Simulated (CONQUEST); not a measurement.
The system is SnAs.

```
CELL_PARAMETERS angstrom
4.01707 0.00000 0.00000
0.00000 4.01707 0.00000
0.00000 0.00000 5.68100
ATOMIC_POSITIONS crystal
Sn 0.00000 0.00000 0.00000
Sn 0.50000 0.50000 0.50000
As 0.00000 0.00000 0.50000
As 0.50000 0.50000 0.00000
```

```yaml
Program: CONQUEST 1.3
Task: single point
Functional: PBE
Potentials_or_basis: PseudoDojo NC PBE, SZP, grid cutoff 120 Ha
k_mesh: 7 × 7 × 5
Occupations: fermi-dirac, width 0.05 eV
Spin: no spin polarisation
```

On this cell: pressure 7.1 GPa; largest force zero by symmetry; band gap on the k mesh none (metal or under the smearing width).

The same run follows on a disturbed copy (atoms moved at random, drawn with an rms of 0.05 Å):

```xyz
4
Lattice="4.0171 0.0000 0.0000 0.0000 4.0171 0.0000 0.0000 0.0000 5.6810" Properties=species:S:1:pos:R:3 pbc="T T T"
Sn    0.0127    0.0201    0.0349
Sn    2.0213    2.0287    2.8754
As    1.9807    2.0323    0.0074
As    3.9892    0.0238    2.8479
```

Problem. What does the disturbed cell give?

Solution. The energy (extrapolated to zero smearing) moves by +1.9 meV/atom; pressure 7.1 GPa; largest force 0.167 eV/Å; band gap on the k mesh none (metal or under the smearing width).

Forces on the atoms (eV/Å):
```
Sn  -0.135  0.015 -0.097
Sn  -0.135  0.015 -0.097
As   0.126 -0.007  0.104
As   0.126 -0.007  0.104
```

The forces don't sum to zero, so they hold noise of the program's grid.

Caveats: the atomic basis is small; the basis of atomic orbitals isn't converged, which shifts pressures, moduli and gaps; the run breaks the cell's symmetry a little (some runs).

Run times: two timed runs behind this (PBE single point) needed 33 s of wall time each, on one thread of Intel Xeon Platinum 8488C (Sapphire Rapids). Launch command: `OMP_NUM_THREADS=1 Conquest`. The hosts were shared with other jobs.
